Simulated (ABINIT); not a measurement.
A calculation with ABINIT 10.8.3 (patched build) of Al2Ru (native input, structure from a POSCAR):

File run.abi:

```
# Pseudopotentials
pp_dirpath "./"
pseudos "Ru.GGA_PBE-JTH.xml, Al.GGA_PBE-JTH.xml"

# Structure
structure "poscar:POSCAR"
natom 3

# Plane-wave basis
ecut 15.0
pawecutdg 30.0

# k points
kptopt 1
ngkpt 12 12 12
nshiftk 1
shiftk 0.0 0.0 0.0

# Exchange and correlation
ixc 11

# Bands and occupations
nband 15
occopt 3
tsmear 0.00183747

# SCF cycle
nstep 100
tolvrs 1.0e-9

# Output
iomode 3
prtwf 0
prtden 0
prteig 0
prtebands 0
enunit 2
```

Contents of POSCAR:

```
Al2Ru
1.0
   -1.5604216200      1.5604216200      4.2218055900
    1.5604216200     -1.5604216200      4.2218055900
    1.5604216200      1.5604216200     -4.2218055900
Ru Al
1 2
Direct
    0.0000000000      0.0000000000      0.0000000000  Ru
    0.3407978100      0.3407978100      0.0000000000  Al
    0.6592021900      0.6592021900      0.0000000000  Al
```

Potentials or basis: JTH PAW PBE v2.0.

Command:

```sh
$ abinit run.abi > log 2>&1
```

The cell comes from a database or a generator and needn't be the stable form of this composition.

Problem. Write the same calculation in another form: ASE script, Cartesian positions.

Solution. As run:

File run.py:

```python
import json, os
import numpy as np
from ase.units import GPa
from ase.calculators.abinit import Abinit, AbinitProfile
from ase.io import read

atoms = read('Al2Ru.xyz')

profile = AbinitProfile(command='abinit', pp_paths=[os.path.abspath('pseudos')])
params = dict(
    pps='pawxml', xc='PBE',
    ecut=408.1708,
    pawecutdg=816.3416,
    kptopt=1,
    ngkpt=[12, 12, 12],
    nshiftk=1,
    shiftk=[0.0, 0.0, 0.0],
    ixc=11,
    nband=15,
    occopt=3,
    tsmear=0.05,
    nstep=100,
    tolvrs=1e-09,
    prtwf=0,
    prtden=0,
)

atoms.calc = Abinit(profile=profile, directory='run', **params)
energy = atoms.get_potential_energy()
forces = atoms.get_forces()
stress = atoms.get_stress()
print(f'energy {energy:.6f} eV')
print('forces (eV/A)')
print(np.round(forces, 5))
print('stress (GPa, Voigt, tension positive)', np.round(stress / GPa, 4))
json.dump(dict(energy=energy, forces=forces.tolist(), stress=stress.tolist(), cell=atoms.cell.tolist(), frac=atoms.get_scaled_positions(wrap=False).tolist()), open('results.json', 'w'))
```

The input Al2Ru.xyz:

```xyz
3
Lattice="-1.5604216200 1.5604216200 4.2218055900 1.5604216200 -1.5604216200 4.2218055900 1.5604216200 1.5604216200 -4.2218055900" Properties=species:S:1:pos:R:3 pbc="T T T"
Ru     0.0000000000      0.0000000000      0.0000000000
Al     0.0000000000      0.0000000000      2.8775641986
Al     0.0000000000      0.0000000000      5.5660469814
```

Potentials or basis: JTH PAW PBE v2.0.

Command:

```sh
$ python run.py
```

Both were run:

|  | native input, structure from a POSCAR | ASE script, Cartesian positions |
| --- | --- | --- |
| Pressure | 4.1 GPa | 4.1 GPa |
| Largest force | 0.067 eV/Å | 0.067 eV/Å |
| Band gap on the k mesh | none (metal or under the smearing width) | none (metal or under the smearing width) |
| Valence electrons inside the program's atomic spheres | Ru 13.78; Al 0.81 | Ru 13.78; Al 0.81 |

Keys that steer only the numerical path or the files written may differ.

Two timed runs behind this (PBE single point; inputs of 3 atoms) took 84 s of wall time each, on one thread of Arm Neoverse V2. The hosts were shared with other jobs, which can slow a run.
